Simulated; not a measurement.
# H2SeO4: O-17 NMR of the central transition

Cell: a COD entry, its atoms then relaxed with PBE in this cell.

Space group P2_12_12_1 (No. 19); a = 4.6233, b = 8.1807, c = 8.5416 Å.

| site | Wyckoff | site symmetry | x | y | z |
| --- | --- | --- | --- | --- | --- |
| H1 | 4a | 1 | 0.1876 | 0.2732 | 0.2928 |
| H5 | 4a | 1 | 0.7389 | 0.5410 | 0.4902 |
| Se | 4a | 1 | 0.1857 | 0.5386 | 0.3770 |
| O13 | 4a | 1 | 0.3416 | 0.3556 | 0.3252 |
| O17 | 4a | 1 | 0.9285 | 0.4792 | 0.5120 |
| O21 | 4a | 1 | 0.4509 | 0.6373 | 0.4607 |
| O25 | 4a | 1 | 0.0349 | 0.6268 | 0.2268 |

One atom of each set is listed.

Method: Kohn–Sham DFT, PBE, plane waves and PAW, scalar-relativistic, 420 eV cutoff, Γ-centred 5×3×3 k-points, Fermi–Dirac smearing 0.02 eV.

O-17 has I = 5/2 and Q = -25.58 mb (Pyykkö 2018); at 18.8 T its Larmor frequency is ν₀ = 108.6 MHz. Only the quadrupole interaction is simulated: positions count from each site's isotropic chemical shift, and J coupling is left out, as are shift anisotropy and dipolar coupling, which fast spinning averages.

Problem. Give C_Q, η, the quadrupolar product P_Q = |C_Q|(1 + η²/3)^½, the second-order isotropic shift and the breadth of the pattern (fast magic-angle spinning) for each O site.

Solution. 

| site | first shell | C_Q (MHz) | η | P_Q (MHz) | δ_QIS (ppm) | breadth (kHz) |
| --- | --- | --- | --- | --- | --- | --- |
| O13 | 1 H at 1.02 Å, 1 Se at 1.72 Å, angle 111° | -9.94 | 0.90 | 11.2 | -64.0 | 15.5 |
| O17 | 1 H at 1.03 Å, 1 Se at 1.73 Å, angle 109° | -9.95 | 0.84 | 11.1 | -62.4 | 15.3 |
| O21 | 1 Se at 1.63 Å; also 1 H at 1.57 Å | -11.6 | 0.15 | 11.6 | -68.5 | 16.6 |
| O25 | 1 Se at 1.63 Å; also 1 H at 1.59 Å | -11.5 | 0.14 | 11.5 | -67.9 | 16.5 |

δ_QIS = −(ν_Q²/30ν₀²)[I(I+1) − 3/4](1 + η²/3) × 10⁶ ppm with ν_Q = 3|C_Q|/[2I(2I−1)]; it falls as 1/B₀² in ppm, and the breadth as 1/B₀ in kHz.

The broadest static pattern spans 52 kHz. The table holds for spinning faster than that; slower spinning leaves sidebands.

At O21 and O25 V_zz points along its bond to Se (within 3°) in each case.

The relaxation (9 steps) took 86 s of wall time (5.5 min of CPU time) and 1.3 GiB at its peak, on 4 threads of Arm Neoverse V2 (aarch64; 8 cores open to the job, memory cap 8.0 GiB, no GPU), a shared host with a load of 0.5 a core.
